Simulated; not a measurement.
# EuAgBi: levels along high-symmetry lines

```
CELL_PARAMETERS angstrom
4.87700 0.00000 0.00000
-2.43850 4.22361 0.00000
0.00000 0.00000 8.13900
ATOMIC_POSITIONS crystal
Eu 0.00000 0.00000 0.00000
Eu 0.00000 0.00000 0.50000
Ag 0.33333 0.66667 0.75000
Ag 0.66667 0.33333 0.25000
Bi 0.33333 0.66667 0.25000
Bi 0.66667 0.33333 0.75000
```

Atom numbers follow the list: Eu1, Eu2, Ag3, Ag4, Bi5, Bi6.

The cell is COD entry 7209318, as deposited and not checked against the literature; nothing was relaxed.

Where the f shell is localised, expect the real compound to differ from this run without U.

The magnetic state is the one reached from the start moments; no search over orders was made, so it needn't be the ground state.

Spin–orbit coupling is left out, though it moves levels of the heavy atoms by tenths of an eV or more.

The calculation used an electronic-structure code, DFT, PBE, all-electron LAPW, scalar-relativistic.

Numerical set-up: a Γ-centred 7×7×4 k mesh, Fermi–Dirac smearing of 0.03 eV, basis error target 1 meV/atom, spin-polarised from start moments Eu1 7, Eu2 7 μB, ending with a cell moment of 14.01 μB.

Points in fractions of the reciprocal vectors of this cell: Γ (0, 0, 0), M (0.5, 0, 0), K (0.333, 0.333, 0), A (0, 0, 0.5), L (0.5, 0, 0.5), H (0.333, 0.333, 0.5). The path joins them by straight lines in the order Γ–M–K–Γ–A–L–H–A–L; legs that retrace an earlier one aren't tabulated. Energies are in eV from the Fermi level.

**Question.** Is there a gap?

**Answer.** None at this level of theory (metallic, semimetallic, or a small gap that the functional closes).

**Question.** List the levels between -14 and 6.5 eV at the symmetry points.

**Answer.** 
Γ spin-up: -11.44, -10.89, -5.63 (×2), -5.49 (×2), -4.97 (×2), -4.88, -4.82 (×2), -4.52, -4.08, -1.19 (×2), -0.75, -0.68, -0.60 (×2), -0.58, -0.30 (×2), -0.29, -0.27, -0.23 (×2), -0.22 (×4), 0.40, 0.41, 0.52, 0.77 (×2), 0.97 (×2), 1.98 (×2), 3.34 (×2), 3.92 (×2), 4.40, 4.62, 5.18 (×2), 5.80, 5.94
Γ spin-down: -11.44, -10.87, -5.62 (×2), -5.48 (×2), -4.95 (×2), -4.85, -4.81 (×2), -4.50, -3.90, -1.03 (×2), -0.34, -0.27, 0.09, 0.21 (×2), 1.24, 1.53 (×2), 2.64 (×2), 3.60 (×3), 4.19, 4.30 (×2), 4.42 (×2), 4.53 (×3), 4.54, 4.57, 4.67 (×2), 4.68, 5.06 (×2), 5.46, 5.70, 5.90 (×2), 6.14
M spin-up: -10.86, -10.75, -5.51, -5.16, -5.15, -5.13, -5.11, -4.99, -4.92, -4.88, -4.87, -4.79, -4.24, -3.74, -2.36, -1.86, -1.79, -1.69, -0.51, -0.30, -0.29, -0.28, -0.27, -0.26, -0.25 (×2), -0.23, -0.22, -0.22, -0.21 (×2), -0.17, -0.12, 0.85, 1.98, 2.28, 2.77, 3.03, 3.15, 3.22, 3.60, 4.53, 5.01, 5.41, 5.48, 5.67, 5.95, 6.34
M spin-down: -10.89, -10.74, -5.39, -5.15, -5.13 (×2), -5.08, -4.97, -4.90, -4.87, -4.86, -4.76, -4.16, -3.60, -2.18, -1.67, -1.63, -1.54, 0.02, 1.28, 2.16, 3.05, 3.57, 3.74, 3.91, 3.98, 3.99, 4.07, 4.23, 4.26, 4.28, 4.32, 4.42, 4.44, 4.46, 4.50, 4.52, 4.53, 4.56, 4.58, 4.61, 5.39, 6.20, 6.22, 6.24, 6.27
K spin-up: -10.76 (×2), -5.20 (×2), -5.09, -5.05 (×2), -5.02, -4.99, -4.81, -4.72 (×2), -4.01, -3.99 (×2), -2.41, -1.65 (×2), -0.30 (×2), -0.29, -0.26 (×3), -0.25 (×3), -0.21, -0.21 (×3), -0.19, 1.58, 1.75 (×2), 2.01 (×2), 2.43, 2.98 (×2), 4.19 (×2), 5.08, 6.33
K spin-down: -10.77 (×2), -5.18 (×2), -5.07, -5.02 (×2), -5.02, -4.97, -4.80, -4.71 (×2), -3.88 (×2), -3.73, -2.19, -1.49 (×2), 2.18 (×2), 2.36 (×2), 2.39, 2.91, 3.45 (×2), 4.25, 4.37 (×2), 4.43 (×2), 4.43 (×2), 4.49, 4.50, 4.51 (×2), 4.52, 4.52 (×2), 5.14 (×2), 6.32
A spin-up: -11.18 (×2), -5.56 (×4), -4.90 (×4), -4.87 (×2), -2.64 (×2), -0.83 (×4), -0.40 (×2), -0.27 (×4), -0.26 (×2), -0.22 (×2), -0.04 (×4), 0.22 (×2), 1.68 (×4), 2.59 (×2), 3.69 (×4), 4.19 (×2), 6.29 (×4)
A spin-down: -11.16 (×2), -5.55 (×4), -4.88 (×4), -4.83 (×2), -2.49 (×2), -0.54 (×4), 0.36 (×2), 2.18 (×4), 2.98 (×2), 3.71 (×2), 3.91 (×4), 4.51 (×4), 4.53 (×2), 4.73 (×2), 4.89 (×4), 5.25 (×2)
L spin-up: -10.80 (×2), -5.30 (×2), -5.14 (×2), -5.10 (×2), -4.87 (×2), -4.84 (×2), -4.14 (×2), -2.12 (×2), -1.18 (×2), -0.32 (×2), -0.29 (×2), -0.27 (×2), -0.24 (×4), -0.18 (×2), -0.18 (×2), 0.28 (×2), 1.30 (×2), 2.99 (×2), 3.04 (×2), 3.88 (×2), 4.50 (×2), 6.49 (×2)
L spin-down: -10.81 (×2), -5.22 (×2), -5.14 (×2), -5.08 (×2), -4.86 (×2), -4.82 (×2), -4.04 (×2), -1.94 (×2), -1.01 (×2), 0.69 (×2), 1.46 (×2), 3.79 (×2), 3.81 (×2), 4.16 (×2), 4.35 (×2), 4.41 (×2), 4.42 (×2), 4.48 (×2), 4.52 (×2), 4.56 (×2), 4.91 (×2), 5.45 (×2)
H spin-up: -10.76 (×2), -5.22 (×2), -5.05 (×2), -5.04 (×2), -4.93 (×2), -4.73 (×2), -4.08 (×2), -3.28 (×2), -1.16 (×2), -0.30 (×2), -0.28 (×4), -0.24 (×4), -0.20 (×2), -0.18 (×2), 0.69 (×2), 2.35 (×2), 3.04 (×2), 3.13 (×2), 3.77 (×2), 4.75 (×2), 4.86 (×2)
H spin-down: -10.77 (×2), -5.20 (×2), -5.04 (×2), -5.01 (×2), -4.91 (×2), -4.71 (×2), -3.97 (×2), -3.02 (×2), -0.99 (×2), 1.00 (×2), 3.08 (×2), 3.19 (×2), 3.68 (×2), 4.23 (×2), 4.37 (×2), 4.44 (×2), 4.47 (×2), 4.48 (×2), 4.52 (×2), 4.63 (×2), 4.65 (×2), 5.54 (×2), 5.83 (×2)

Time and hardware: the run behind this (6 atoms in its input) took 3.6 min on 2 threads (processor not recorded). The program was a development build.
